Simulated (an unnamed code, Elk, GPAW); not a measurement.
AlIr: 3 runs at one level of theory

```
Ir Al
1.0
     2.99455    0.00000    0.00000
     0.00000    2.99455    0.00000
     0.00000    0.00000    2.99455
Ir Al
1 1
Direct
  0.50000 0.50000 0.50000
  0.00000 0.00000 0.00000
```

The cell comes from a database or a generator and needn't be the stable form of this composition.

Alike in all runs: task equation of state; functional PBEsol; k mesh 9 × 9 × 9; occupations fermi-dirac, width 0.05 eV; no spin polarisation; no spin-orbit coupling.

```json
{"program and potentials": "GPAW, PAW data sets generated for this functional", "plane-wave cutoff (eV)": "600", "notes": "-", "equilibrium volume (Å³/atom)": "13.39", "bulk modulus (GPa)": "245.8"}
{"program and potentials": "Elk, all-electron APW+lo, large basis", "plane-wave cutoff (eV)": "-", "notes": "-", "equilibrium volume (Å³/atom)": "13.35", "bulk modulus (GPa)": "245.6"}
{"program and potentials": "unnamed code, all-electron LAPW, scalar-relativistic", "plane-wave cutoff (eV)": "-", "notes": "-", "equilibrium volume (Å³/atom)": "13.34", "bulk modulus (GPa)": "245.8"}
```

The equilibrium volume spans 13.34 (unnamed code, all-electron LAPW, scalar-relativistic) to 13.39 Å³/atom (GPAW, PAW data sets generated for this functional), with all-electron results at 13.34 to 13.35. The bulk modulus spans 245.6 (Elk, all-electron APW+lo, large basis) to 245.8 GPa (GPAW, PAW data sets generated for this functional), with all-electron results at 245.6 to 245.8. For a metal such a mesh isn't converged, which the comparison doesn't need.

The functional is the same throughout but for its coding, so the spread measures potentials, basis and numerics; runs on potential files found faulty are left out.

Wall-clock times with 2 atoms in the input: PBEsol equation of state in the unnamed code, 68 s on one thread, on Arm Neoverse V2. The hosts were shared, and the unnamed code was a development build.
